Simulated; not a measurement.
A vibration from a frozen displacement in Al$_{2}$O$_{3}$

All numbers below come from an electronic-structure code, DFT LDA, scalar-relativistic, plane waves, PAW. Settings: plane waves to 420 eV, k-mesh 6×4×8 (Γ-centred), Gaussian smearing 0.05 eV. No spin polarisation. Energies are free energies at this smearing, counted from the undisturbed cell; pressure is positive in compression.

Zero of the scan (relaxed at this level; this form isn't the usual structure):

```
CELL_PARAMETERS angstrom
4.59259 0.00000 0.00000
0.00000 9.57312 0.00000
0.00000 0.00000 2.97459
ATOMIC_POSITIONS crystal
Al 0.41388 0.33100 0.50000
Al 0.58612 0.66900 0.50000
Al 0.91388 0.16900 0.00000
Al 0.08612 0.83100 0.00000
O 0.73156 0.22269 0.50000
O 0.00000 0.00000 0.00000
O 0.76844 0.72269 0.00000
O 0.23156 0.27731 0.00000
O 0.26844 0.77731 0.50000
O 0.50000 0.50000 0.50000
```

Atom 6 (O) is moved by x along the Cartesian unit vector (1.000, 0.000, 0.000); the cell and all other atoms stay fixed. The cell's volume is 130.78 Å³; the moved atoms weigh 15.999 u together and the others 187.921 u. Some rows repeat others by symmetry and weren't run.

| x (Å) | ΔE (meV/cell) | total force on the moved atoms along the move (eV/Å) | pressure (GPa) |
| --- | --- | --- | --- |
| -0.2000 | 113.95 | 1.1253 | -0.1987 |
| -0.1800 | 92.52 | 1.0175 | -0.1669 |
| -0.1600 | 73.26 | 0.9083 | -0.1384 |
| -0.1400 | 56.20 | 0.7978 | -0.1131 |
| -0.1200 | 41.36 | 0.6861 | -0.0910 |
| -0.1000 | 28.76 | 0.5733 | -0.0724 |
| -0.0800 | 18.43 | 0.4598 | -0.0571 |
| -0.0600 | 10.38 | 0.3454 | -0.0453 |
| -0.0400 | 4.61 | 0.2306 | -0.0368 |
| 0.0000 | 0.00 | 0.0000 | -0.0300 |
| 0.0400 | 4.61 | -0.2306 | -0.0368 |
| 0.0600 | 10.38 | -0.3454 | -0.0453 |
| 0.0800 | 18.43 | -0.4598 | -0.0571 |
| 0.1000 | 28.76 | -0.5733 | -0.0724 |
| 0.1200 | 41.36 | -0.6861 | -0.0910 |
| 0.1400 | 56.20 | -0.7978 | -0.1131 |
| 0.1600 | 73.26 | -0.9083 | -0.1384 |
| 0.1800 | 92.52 | -1.0175 | -0.1669 |
| 0.2000 | 113.95 | -1.1253 | -0.1987 |

Q: What frequency belongs to this motion?

A: The force constant is k = −dF/dx = 5.765 eV/Å², from the parabola through x = -0.0400, 0 and 0.0400. In every cell the moved atoms swing against the rest, so the mass is μ = m₁m₂/(m₁ + m₂) = 14.744 u, and ν̃ = 521.5 cm⁻¹ × √(|k|/μ) = 326 cm⁻¹. The pattern needn't be a normal mode: ν̃² is then a weighted mean of the squared nonzero frequencies at the zone centre of this cell, taken without macroscopic field, so it lies between the lowest and the highest of them.

Q: How far does the harmonic law reach?

A: At x = -0.200 Å, kx²/2 = 115.30 meV against the computed 113.95 meV (-1.2 %): the well is still close to harmonic there.

Q: The pressure changes with x². What does that say about the frequency under compression?

A: With E = k(V)x²/2, k ∝ V^(−2γ) and x scaling with the cell as V^(1/3), P − P0 = −∂E/∂V = (2γ − 2/3) ΔE/V. At x = 0.0600 Å, V(P − P0) = 130.78 × -0.01526 / 160.2 eV = -12.45 meV and ΔE = 10.38 meV, so γ = 1/3 + V(P − P0)/(2ΔE) = -0.27. This is the Grüneisen parameter of the motion under uniform scaling of the cell: shrinking the cell evenly by 1 % in volume lowers the frequency by about 0.27 %.

The moved oxygen links two tetrahedrally coordinated Al atoms in a straight Al–O–Al bridge, and the displacement runs mostly across that bridge. This explains the negative Grüneisen parameter of -0.27. A sideways shift lengthens both short, stiff bonds to second order, so they pull their Al neighbours together and the cell tends to contract. Conversely, even compression puts the bridge under axial load and weakens its resistance to bending. The move isn't a pure bend, however: the bridge is tilted slightly from the normal to x, so some bond stretching enters and probably supplies a sizeable part of the force constant. Stretching normally stiffens under compression, which suggests that the transverse effect outweighs it here.

The behaviour belongs to this open framework and shouldn't be carried over to corundum, where Al is octahedral, oxygen has four Al neighbours and no such bridge exists. The scan leaves open whether the straight bridge also resists bending along the short cell axis, and hence whether it is a true minimum.

Timing: 10 of the runs behind this (LDA single point; inputs of 10 atoms) needed 2 to 4.8 s of wall time each (median 3.8 s), on 2 threads of AMD EPYC 9R45 (Zen 5). Launch command: `dft run input.yaml --threads 2 --pin off --max-ram 5120MiB --backend cpu --events-out ev --progress --plain --runs-dir out`. The hosts were shared, so the times are rough. The program was a development build.
